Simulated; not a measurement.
**Charge transition levels of the Ti on the Ba site in BaS, term by term**

Computed with DFT PBE, scalar-relativistic, plane waves, PAW. Run with 420 eV cutoff, 2×2×2 k-mesh, shifted by half a step, Gaussian smearing of 0.01 eV, collinear spin.

Host crystal, relaxed:

```
Ba S
1.0
     0.00000    3.21426    3.21426
     3.21426    0.00000    3.21426
     3.21426    3.21426    0.00000
Ba S
1 1
Direct
  0.00000 0.00000 0.00000
  0.50000 0.50000 0.50000
```

The Ti on the Ba site was set at (0.000, 0.000, 0.000) of the host cell, in a supercell of 32 sites (1063 Å³), relaxed at fixed cell in each charge q. The host's Kohn–Sham gap is 2.23 eV and its static dielectric constant 15.3 (mean). For each charge: the supercell's free energy over the neutral one with q electrons exchanged at the valence band top, F(q) − F(0) + qE_v; the image-charge term; and the term that aligns the potential far from the defect with the host's.

Spin-orbit coupling is left out, which matters for the bands and energies of heavy elements.

| q | F(q) − F(0) + qE_v (eV) | image charge (eV) | alignment (eV) |
| --- | --- | --- | --- |
| +1 | -1.738 | 0.133 | -0.353 |
| 0 | 0.000 | 0.000 | 0.000 |
| -1 | 2.012 | 0.133 | 0.268 |

Add the terms and find the levels between neighbouring charges, ε(q/q′) = [A(q′) − A(q)]/(q − q′), with and without the two corrections.

A(q): -1.958 eV for +1, 0.000 eV for 0, 2.413 eV for -1.
```tsv
level	corrected (eV over E_v)	uncorrected (eV)
(+1/0)	1.96	1.74
(0/-1)	2.41	2.01
```

As a check, a point charge in a simple cubic cell of this volume has q²αe²/(2εL) = 0.131 q² eV (e² = 14.40 eV Å, α = 2.837, L = 10.20 Å); the shape of the real cell can change it somewhat. The term grows as q², so it pushes donor levels down and acceptor levels up. The program doubts the alignment for q = +1, so levels beside it are uncertain by about that term.

Which of these charges is lowest with the Fermi level at the valence band top, at mid-gap and at the conduction band bottom?

The line A(q) + qE_F that lies lowest gives the charge: +1 at E_F = 0.00 eV, +1 at E_F = 1.12 eV, 0 at E_F = 2.23 eV. (0/-1) falls outside this Kohn–Sham gap, so the change of charge isn't reached within it; the real gap is usually wider and may hold a localised level, while a level that comes from a carrier in the host's bands only marks the band edge and moves with it. In charge +1, 0 the cell has partly filled levels, from a carrier spread over the host's bands, a defect level that the small cell broadens into a band, or a degenerate defect level that the symmetric start can't split, so the levels beside it are doubtful. In charge -1 the extra carrier may sit in the host's bands, sampled away from their edge; a term of -0.18 eV would put the level beside it at that edge (it also undoes corrections that don't apply to a spread carrier) and isn't included above. Charges beyond those computed could lie lower near the band edges.

The neutral defect forms at 4.19 eV with atoms taken from and returned to the elements. What are the formation energies at those three Fermi levels, and what share of sites would hold the defect at 1200 K with E_F at mid-gap, if the host still stood at that temperature?

E_f = E_f(0) + A(q) + qE_F = 2.24, 3.35, 4.19 eV. In the dilute limit the share is exp(−E_f/k_BT) = exp(−3.353/0.1034) = 8.3×10⁻¹⁵, leaving out degeneracy and vibrational entropy. Both elements stand at their elemental potentials, a limit that the host or competing compounds often put out of reach. The small cell and the narrow Kohn–Sham gap leave errors of tenths of an eV or more, which change the share by orders of magnitude.

Timing: 7 of the runs behind this took 3.5 s to 2.2 min of wall time each (median 25 s), on 1 to 10 threads of various Arm Neoverse and Intel Xeon processors (where recorded). Among them: PBE single point, 7.5 s on 4 threads; PBE relaxation (3 runs), 1.9 to 2.2 min each on 4 threads. Launch command of the longest: `dft run input.yaml --threads 4 --pin off --max-ram 6144MiB --backend cpu --events-out ev --progress --plain --runs-dir out`. Each time covers all that its run computed. Some machines were shared, so the times are rough. The program was a development build.
